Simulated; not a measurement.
## Elastic constants of LiPb (Pm-3m), step by step

```
Li Pb
1.0
     3.46114    0.00000    0.00000
     0.00000    3.46114    0.00000
     0.00000    0.00000    3.46114
Li Pb
1 1
Direct
  0.50000 0.50000 0.50000
  0.00000 0.00000 0.00000
```

Conventional cell: a = 3.461 Å, b = 3.461 Å, c = 3.461 Å, α = 90.00°, β = 90.00°, γ = 90.00°. Around Li (atom 1) lie 8 Pb at 3.00 Å. Pb (atom 2) has 8 Li at 3.00 Å as nearest neighbours.

Computed, not measured; unless marked otherwise by LDA, all-electron LAPW, scalar-relativistic. k mesh 14×14×14, strains of ±0.003, Fermi-Dirac smearing of 0.100 eV, basis error target 1 meV/atom. The cell was relaxed by PAW under this functional, which moved its volume by -5 % from the database entry's.

The cell is cubic and carries a residual pressure of 0.01 GPa at this level. Each strain component that symmetry leaves independent is applied at ±0.003 and ±0.006, the ions relax wherever a strain frees them, and the stress (tension positive, GPa) is read. Shears are engineering strains, γ = 2ε.

```
strain    size      σxx      σyy      σzz      σyz     σxz     σxy
    xx  -0.006  -0.4239  -0.1685  -0.1685   0.0000  0.0000  0.0000
    xx  -0.003  -0.2130  -0.0874  -0.0874   0.0000  0.0000  0.0000
    xx  +0.003   0.1928   0.0711   0.0711   0.0000  0.0000  0.0000
    xx  +0.006   0.3883   0.1484   0.1484   0.0000  0.0000  0.0000
    yz  -0.006  -0.0084  -0.0080  -0.0080  -0.0930  0.0000  0.0000
    yz  -0.003  -0.0077  -0.0077  -0.0077  -0.0464  0.0000  0.0000
    yz  +0.003  -0.0077  -0.0077  -0.0077   0.0464  0.0000  0.0000
    yz  +0.006  -0.0084  -0.0080  -0.0080   0.0930  0.0000  0.0000
```

The slope is [8(σ(+δ) − σ(−δ)) − (σ(+2δ) − σ(−2δ))]/(12δ), and the program imposes the crystal's symmetry on the matrix.

Problem. What are the independent elastic constants?

Solution. C11 = 67.6, C12 = 26.4, C44 = 15.5 GPa.

Problem. Do they meet the Born conditions?

Solution. C11 − C12 = 41.2, C11 + 2C12 = 120.4 and C44 = 15.5 GPa must all be positive, so the crystal is elastically stable; that says nothing yet of its phonons.

Problem. What moduli does a random aggregate of grains have?

Solution. B = (C11 + 2C12)/3 = 40.1 GPa. G_V = (C11 − C12 + 3C44)/5 = 17.5 and G_R = 5(C11 − C12)C44/(4C44 + 3(C11 − C12)) = 17.2, so G_H = 17.4 GPa. Then E = 9BG/(3B + G) = 45.5 GPa, ν = (3B − 2G)/(6B + 2G) = 0.311 and B/G = 2.31, on the ductile side of Pugh's 1.75 (a rule of thumb).

Problem. With the density of 8.576 g/cm³, how fast does sound travel, and what Debye temperature follows?

Solution. 

```
direction  slow (m/s)  middle (m/s)  fast (m/s)
    [100]        1343          1343        2808
    [110]        1343          1549        2699
    [111]        1484          1484        2662
```

The mean of v⁻³ over directions and branches gives v_m = 1589 m/s and θ_D = (ħ/k_B) v_m (6π²n)^(1/3) = 172 K, n being atoms per volume. Young's modulus spans 41 to 53 GPa over directions, and the universal anisotropy index is 0.10.

Problem. How far do the constants move if PAW replaces LAPW in the same cell?

Solution. 

| constant | LAPW (GPa) | PAW (GPa) | difference |
| --- | --- | --- | --- |
| C11 | 67.6 | 67.5 | -0.1 |
| C12 | 26.4 | 26.4 | 0.0 |
| C44 | 15.5 | 15.4 | -0.1 |

Limits of these numbers: responses of metals move with mesh and smearing; no spin-orbit coupling on heavy atoms; the frozen-core PAW files of the compared runs were fitted under PBE, their cores solved anew for this functional.

Of two timed runs behind this (LDA elastic-constant; inputs of 2 atoms), the shorter took 36 s of wall time and the longer 3.5 min, on one thread of Intel Xeon 6975P-C (Granite Rapids). Launch command: `dft run input.yaml --threads 1 --pin off --max-ram 2560MiB --backend cpu --events-out ev --progress --plain --runs-dir out`. The hosts were shared with other jobs. The program was a development build.
